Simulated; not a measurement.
## CaMgC$_{2}$O$_{6}$ in the program, relaxation

Input:

```yaml
crystal:
  lattice:
    - [2.43621517, 1.40654695, 5.40671607]
    - [-2.43621517, 1.40654695, 5.40671607]
    - [0.0, -2.81310403, 5.40671607]
  atoms:
    - { symbol: Ca, position: [0.0, 0.0, 0.0] }
    - { symbol: Mg, position: [0.5, 0.5, 0.5] }
    - { symbol: C, position: [0.24293, 0.24293, 0.24293] }
    - { symbol: C, position: [0.75707, 0.75707, 0.75707] }
    - { symbol: O, position: [0.49182, 0.96052, 0.27942] }
    - { symbol: O, position: [0.27942, 0.49182, 0.96052] }
    - { symbol: O, position: [0.96052, 0.27942, 0.49182] }
    - { symbol: O, position: [0.50818, 0.03948, 0.72058] }
    - { symbol: O, position: [0.72058, 0.50818, 0.03948] }
    - { symbol: O, position: [0.03948, 0.72058, 0.50818] }
  symmetry: { tolerance: 0.0003 }
kpoints:
  mp_grid: { grid: [5, 5, 5], shift: [0, 0, 0] }
magnetization:
  spin_polarized: false
scf:
  occupations: { method: cold, width: 0.0332 }
  lower_state_search: "off"
hamiltonian:
  pseudopotentials: { kind: paw }
  xc: r2scan
basis:
  ecutwfc: 500
  fft_grid_basis: typed
relax:
  max_steps: 40
  cell: { p_target: 0.0 }
  f_tol: 0.03
output:
  forces: true
  stress: true
  eigenvalues: true
  bader: true
  populations: true
  elf: true
  write_potential: true
  volumetric_format: npy
  dos:
    e_range: [-12, 8]
    de: 0.05
    projected: { site_lists: { C: [C], Ca: [Ca], Mg: [Mg], O: [O] } }
checkpoint:
  read: saved_state
```

Run with:

```bash
dft run input.yaml --threads 2 --pin off --max-ram 3584MiB --backend cpu --events-out ev --progress --plain --runs-dir out
```

Origin of the cell: a database entry, scaled a little.

The saved state is a converged single point of the same cell.

Output (shortened):

```
Warning: crystal.lattice misses the space group found at crystal.symmetry.tolerance 3.0e-4 in a digit that the deck types, which is why this is a warning: making the lattice exact moves one o […]
Pseudopotentials: kind: paw
Pseudopotential: Ca, paw, valence charge 10, recommended cutoff 500 eV (meta_gga), Ca.paw
Pseudopotential: Mg, paw, valence charge 10, recommended cutoff 500 eV (meta_gga), Mg.paw
Pseudopotential: C, paw, valence charge 4, recommended cutoff 500 eV (meta_gga), C.paw
Pseudopotential: O, paw, valence charge 6, recommended cutoff 500 eV (meta_gga), O.paw
Functional definition: r2SCAN
  exchange = r2scan_x(k0 = k0, k1 = k1, a1 = a1)
  correlation = r2scan_c
Crystal: 10 atoms, lattice volume = 111.162 Å³
Basis set: ecut = 500 eV, 2797 PW (Γ), exchange–correlation on 180×180×180 points (64 copies of the dense FFT grid, shifted against one another)
[… 17 lines left out …]
Initial density: read from a saved state, or passed on in memory by an earlier SCF of this step, an earlier step, the calling program or the single point that the run made first
Functional: x = r2scan, c = r2scan; τ floored in thin density (d = 2e-4 eV/Å³)
SCF iter   1: F=—  HF=-7670.490233 eV  Δρ=1.12e-3  dr2=1.35e-4  dr2_τ=7.19e-4
SCF iter   2: F=—  HF=-7670.493907 eV  S|Δr|=    0.00e0  Δρ=5.82e-4  dr2=3.99e-5  dr2_τ=1.55e-4
SCF iter   3: F=—  HF=-7670.494288 eV  S|Δr|=    0.00e0  Δρ=4.65e-5  dr2=1.76e-6  dr2_τ=5.13e-7
SCF iter   4: F=—  HF=-7670.494289 eV  S|Δr|=    0.00e0  Δρ=1.70e-5  dr2=2.22e-7  dr2_τ=6.29e-8
SCF iter   5: F=-7670.494289 eV  HF=-7670.494289 eV  S|Δr|=    0.00e0  Δρ=7.22e-6  dr2=3.31e-8  dr2_τ=1.48e-8
relax step   1: F+E_penalty+E_count = -7670.494289 eV  Δ(F+E_penalty+E_count) = +0.000e0 eV  max|allowed force component| = 9.553e-1 eV/Å  Δτ_max = 0.0000 Å  P = -6.838 GPa  Ω = 111.162 Å³  ( […]
relax step   2: F+E_penalty+E_count = -7670.587435 eV  Δ(F+E_penalty+E_count) = -9.315e-2 eV  max|allowed force component| = 3.029e-1 eV/Å  Δτ_max = 0.0133 Å  P = -1.791 GPa  Ω = 107.230 Å³ […]
relax step   3: F+E_penalty+E_count = -7670.590383 eV  Δ(F+E_penalty+E_count) = -2.948e-3 eV  max|allowed force component| = 4.450e-1 eV/Å  Δτ_max = 0.0226 Å  P = +0.415 GPa  Ω = 106.324 Å³ […]
relax step   4: F+E_penalty+E_count = -7670.599096 eV  Δ(F+E_penalty+E_count) = -8.713e-3 eV  max|allowed force component| = 1.025e-1 eV/Å  Δτ_max = 0.0199 Å  P = +0.193 GPa  Ω = 106.383 Å³ […]
relax step   5: F+E_penalty+E_count = -7670.599882 eV  Δ(F+E_penalty+E_count) = -7.862e-4 eV  max|allowed force component| = 2.244e-2 eV/Å  Δτ_max = 0.0071 Å  P = -0.089 GPa  Ω = 106.478 Å³ […]
relax step   6: F+E_penalty+E_count = -7670.600134 eV  Δ(F+E_penalty+E_count) = -2.516e-4 eV  max|allowed force component| = 1.550e-2 eV/Å  Δτ_max = 0.0039 Å  P = -0.033 GPa  Ω = 106.413 Å³ […]
relax step   7: F+E_penalty+E_count = -7670.600137 eV  Δ(F+E_penalty+E_count) = -3.090e-6 eV  max|allowed force component| = 4.140e-3 eV/Å  Δτ_max = 0.0008 Å  P = +0.001 GPa  Ω = 106.435 Å³ […]
relax step   8: F+E_penalty+E_count = -7670.597017 eV  Δ(F+E_penalty+E_count) = +3.120e-3 eV  max|allowed force component| = 4.697e-3 eV/Å  Δτ_max = 0.0000 Å  P = +0.027 GPa  Ω = 106.435 Å³  stress off target by 3.96e-2 GPa […]
SCF 8 converged in 5 iterations: F = -7670.597017 eV  dr2 = 3.18e-11
basis re-selected at this cell: Δ(F+E_penalty+E_count) = +3.120e-3 eV, ΔP = +0.026 GPa vs the last step (what re-selecting the basis moved, of the pressure what is left beyond the Pulay corre […]
SCF converged after 5 iterations
Stability not checked: this state was not tested for a lower state beside it, because cold or Methfessel-Paxton smearing, or corrected tetrahedra, fill the levels in a way that the test cannot read (fill_not_monotonic; […]
Free energy (F): -7670.597017 eV
Harris-Foulkes:  -7670.597017 eV  (|F-HF|=6.37e-11)
Internal energy: -7670.597017 eV  (E = F + TS)
E sigma→0 (E₀):  -7670.597017 eV
Fermi energy:    7.613581 eV
--- Per-component energies (eV) ---
  E_band       = -667.495334
  E_kinetic    = 1601.022576
  E_local      = -4790.217967  (includes V_loc(G=0)·N_el)
  E_nonlocal   = 497.481185
  E_hartree    = 1651.986327
  E_xc         = -698.281827
  E_vxc        = -1000.391236  (∫ρ·V_xc dr)
  E_paw        = -2324.800945  (= ΣΔE_a)
  E_vpaw       = -343.786537  (= ΣTr[D̂ρ^β])
  E_aug_tail   = 0.006373  (compensation charges beyond the density's cutoff)
  E_vtau       = 64.417625  (kinetic-family band-sum trace: ∫τ·v_τ [+ j·A + Jᵃ·Aᵃ] dr)
  E_ewald      = -3607.304671
  E_core_change = -0.488066  (= ΣΔE_core)
  E_smearing   = -0.000000  (= −TS)
  Σ components = -7670.597017   (vs F -7670.597017, Δ=0.00e0)
--- Forces (eV/Å), atoms counted from 1 ---
  atom   1  Ca     0.000000     0.000000    -0.000000
  atom   2  Mg    -0.000000     0.000000    -0.000000
  atom   3  C     -0.000000     0.000000    -0.000086
  atom   4  C      0.000000    -0.000000     0.000086
  atom   5  O      0.004697    -0.000584    -0.000350
  atom   6  O     -0.001843     0.004359    -0.000350
  atom   7  O     -0.002854    -0.003776    -0.000350
  atom   8  O     -0.004697     0.000584     0.000350
  atom   9  O      0.001843    -0.004359     0.000350
  atom  10  O      0.002854     0.003776     0.000350
  max |Σ_I F_I| component: 6.94e-18 eV/Å
--- Stress (GPa, compression-positive) ---
        0.039616       0.000001       0.000000
       -0.000001       0.039616       0.000000
       -0.000000       0.000000       0.001092
  P = ⅓ Tr σ = 0.0268 GPa (0.268 kbar)
--- Relaxed structure (7 steps of the walk, 7 accepted, 1 SCFs on fresh bases) ---
  F+E_penalty+E_count = -7670.597017 eV   max|allowed force component| = 4.697e-3 eV/Å   (the final SCF, on the basis selected at the relaxed cell)
  cell:  # Å, volume = 106.4350 Å³
    - [2.404972, 1.388510, 5.312192]
    - [-2.404972, 1.388510, 5.312192]
    - [1.037e-18, -2.777024, 5.312191]
  atoms:
    - { symbol: Ca, position: [0.0, 0.0, 0.0] }
    - { symbol: Mg, position: [0.500000, 0.500000, 0.500000] }
    - { symbol: C, position: [0.242671, 0.242671, 0.242671] }
    - { symbol: C, position: [0.757329, 0.757329, 0.757329] }
    - { symbol: O, position: [0.491976, 0.961099, 0.278125] }
    - { symbol: O, position: [0.278125, 0.491976, 0.961099] }
    - { symbol: O, position: [0.961099, 0.278125, 0.491976] }
    - { symbol: O, position: [0.508024, 0.038901, 0.721875] }
    - { symbol: O, position: [0.721875, 0.508024, 0.038901] }
    - { symbol: O, position: [0.038901, 0.721875, 0.508024] }
--- Löwdin populations: 10 sites ---
  site symbol       q [e]
     0     Ca      8.2690
     1     Mg      8.3713
     2      C      3.2488
     3      C      3.2488
     4      O      6.7061
     5      O      6.7061
     6      O      6.7061
     7      O      6.7061
     8      O      6.7061
     9      O      6.7061
  spilling = 0.009774 (of n_electrons = 64.000000)
--- Bader charges: 10 sites ---
  site symbol  charge [e]  shift [e]
     0     Ca      1.6706     0.0005
     1     Mg      1.7829     0.0046
     2      C      2.3824     0.0109
     3      C      2.3825     0.0109
     4      O     -1.3697     0.0030
     5      O     -1.3697     0.0030
     6      O     -1.3697     0.0030
     7      O     -1.3698     0.0030
     8      O     -1.3698     0.0030
     9      O     -1.3698     0.0030
  estimated error of the sums over rays = 3.7e-4 e
```

Before:

Space group R-3 (No. 148); the run's cell has a = 6.095 Å, b = 6.095 Å, c = 6.095 Å, α = 47.12°, β = 47.12°, γ = 47.12°. Shortest distances: C–O 1.30 Å, Mg–O 2.11 Å, O–O 2.26 Å, Ca–O 2.41 Å, C–Mg 3.07 Å, C–Ca 3.17 Å.

After:

Space group R-3 (No. 148); the run's cell has a = 5.994 Å, b = 5.994 Å, c = 5.994 Å, α = 47.31°, β = 47.31°, γ = 47.31°. Shortest distances: C–O 1.28 Å, Mg–O 2.08 Å, O–O 2.23 Å, Ca–O 2.38 Å, C–Mg 3.03 Å, C–Ca 3.13 Å.

```yaml
Free_energy_lowered_by: 10.3 meV/atom
Volume_change: -4.25 %
Final_pressure: 0.03 GPa
Relaxation_steps_listed: 8
Formation_energy_elements_under_the_same_functional_gases_as_molecules_uncorrected: -2.328 eV/atom
```

Caveats: the relaxation held the start's symmetry, so the end may be a saddle point.

It ran for 86 s on 2 threads of Arm Neoverse V2, on a shared host, peak memory 0.9 GiB, from a saved density.
